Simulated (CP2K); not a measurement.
Runs of CP2K 2026.2 on HgTe. Symmetry: I-4m2, No. 119, tetragonal system. The conventional cell has a = 6.091 Å, b = 6.091 Å, c = 3.119 Å, α = 90.00°, β = 90.00°, γ = 90.00°. Hg (site symmetry -4m2) has 2 Hg at 3.12 Å and 4 Te at 3.14 Å as nearest neighbours. Te (site symmetry -4m2) has 2 Te at 3.12 Å and 4 Hg at 3.14 Å as nearest neighbours. Measurements of this composition are mostly on another form, of space group No. 216.

```csv
task,level,potentials or basis,cell,smearing,EPS_DEFAULT,NGRIDS,points a segment of the path (NPOINTS),bands added on the path,CUTOFF of the grids,gap on the mesh (eV),pressure (GPa)
band structure,SCAN,"POTENTIAL_UZH Hg GTH-SCAN-q12, Te GTH-SCAN-q6; TZVP-MOLOPT-SCAN-GTH basis",as given,fermi-dirac 0.01 eV,1.0E-10,4,6,6,675 Ry,none,-1.0
band structure,TASK,"POTENTIAL_UZH Hg GTH-SCAN-q12, Te GTH-SCAN-q6; TZVP-MOLOPT-SCAN-GTH basis",as given,fermi-dirac 0.0259 eV,1.0E-9,4,8,2,675 Ry,none,1.9
single point,PBEsol,"POTENTIAL_UZH Hg GTH-PBE-q12, Te GTH-PBE-q6; TZVP-MOLOPT-PBE-GTH basis","atoms moved at random, drawn with an rms of 0.05 Å",fermi-dirac 0.05 eV,1.0E-10,5,-,-,450 Ry,none,-2.1
single point,PBEsol,"POTENTIAL_UZH Hg GTH-PBE-q12, Te GTH-PBE-q6; TZVP-MOLOPT-PBE-GTH basis",as given,fermi-dirac 0.05 eV,1.0E-10,5,-,-,450 Ry,none,-2.1
band structure,r2SCAN,"POTENTIAL_UZH Hg GTH-SCAN-q12, Te GTH-SCAN-q6; TZVP-MOLOPT-SCAN-GTH basis",as given,fermi-dirac 0.1 eV,1.0E-9,5,10,6,675 Ry,none,(a)
```

Alike in all rows: no spin polarisation; k mesh 10 × 10 × 10.

Q: Fill in the values left out.

A: (a) -1.2.

Caveats: the basis of atomic orbitals isn't converged, which shifts pressures, moduli and gaps; spin-orbit coupling is left out, which moves the levels of the heavy elements (some runs); the potentials were made for another functional, which shifts forces and pressure (some runs).

A k mesh can miss the band edges, and the runs leave out spin-orbit coupling on Hg, Te.

A gap of «none» marks a metal or a gap under the smearing width.

Wall times with 2 atoms in the input: PBEsol single point (2 runs), 43 to 74 s each; r2SCAN band structure, 72 s; TASK band structure, 75 s; SCAN band structure, 2.3 min. They ran on one thread of Arm Neoverse V2. Launch command of the longest: `OMP_NUM_THREADS=1 cp2k.psmp -i hgte_bands.inp -o hgte_bands.out`. Each time covers all that its run computed. The hosts were shared, so the times are rough.
